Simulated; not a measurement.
## VOF₃, one structure, two calculations

Cell: a Materials Project structure (computed, not necessarily an observed phase), atoms as given.

Space group P2_1/c (No. 14); a = 5.2979, b = 7.9012, c = 9.0932 Å, β = 110.01°.

| site | Wyckoff | site symmetry | x | y | z |
| --- | --- | --- | --- | --- | --- |
| V | 4e | 1 | 0.8636 | 0.6756 | 0.4519 |
| O | 4e | 1 | 0.9312 | 0.9400 | 0.1108 |
| F9 | 4e | 1 | 0.8511 | 0.2700 | 0.0707 |
| F11 | 4e | 1 | 0.7125 | 0.8571 | 0.4939 |
| F12 | 4e | 1 | 0.5923 | 0.5947 | 0.2957 |

One atom of each set is listed.

First run. The numbers come from a DFT calculation (PBE, plane waves and PAW, scalar-relativistic, 420 eV cutoff, Γ-centred 5×3×3 k-points, Fermi–Dirac smearing 0.02 eV).

| site | V_zz (10²¹ V/m²) | η |
| --- | --- | --- |
| V | 6.56 | 0.31 |
| O | 2.09 | 0.98 |
| F9 | 8.17 | 0.28 |
| F11 | 7.37 | 0.48 |
| F12 | 8.19 | 0.28 |

Second run. The same atoms and settings, except that the functional is r2SCAN and the cutoff is 500 eV.

(1) Given the first result, estimate the second.

## Answers

(1) 

| site | V_zz | η | change of V_zz |
| --- | --- | --- | --- |
| V | 6.46 | 0.24 | -0.10 |
| O | -2.28 | 0.49 | – |
| F9 | 8.69 | 0.25 | +0.52 |
| F11 | 7.92 | 0.43 | +0.55 |
| F12 | 8.69 | 0.24 | +0.50 |

The largest change of V_zz along a kept axis is on F11, from 7.37 to 7.92. In per cent, |V_zz| changes by -2 on V, +6 to +7 on F (all sites that start above 0.5, bar those whose gradient vanishes or changes sign or whose main axis turns by over 40°). On O the largest principal value lies along another axis in the second run, so the two V_zz can't be compared directly.

For the first run: The largest force is 1.2 eV/Å, so the atoms aren't at the calculated equilibrium and relaxing them would move these values.
For the second run: At this cell the r2SCAN pressure is -6 GPa, so with r2SCAN the cell would shrink if it were relaxed. The entry's cell may itself be off. The largest force is 1.8 eV/Å, so the atoms aren't at the calculated equilibrium and relaxing them would move these values.

Time and hardware: of two timed runs behind this (inputs of 20 atoms), the shorter took 63 s of wall time and the longer 2.4 min, on one thread of Arm Neoverse V1. Launch command: `dft run input.yaml --threads 1 --pin off --max-ram 2560MiB --backend cpu --events-out ev --progress --plain --runs-dir out`. The hosts were shared, and the program was a development build.
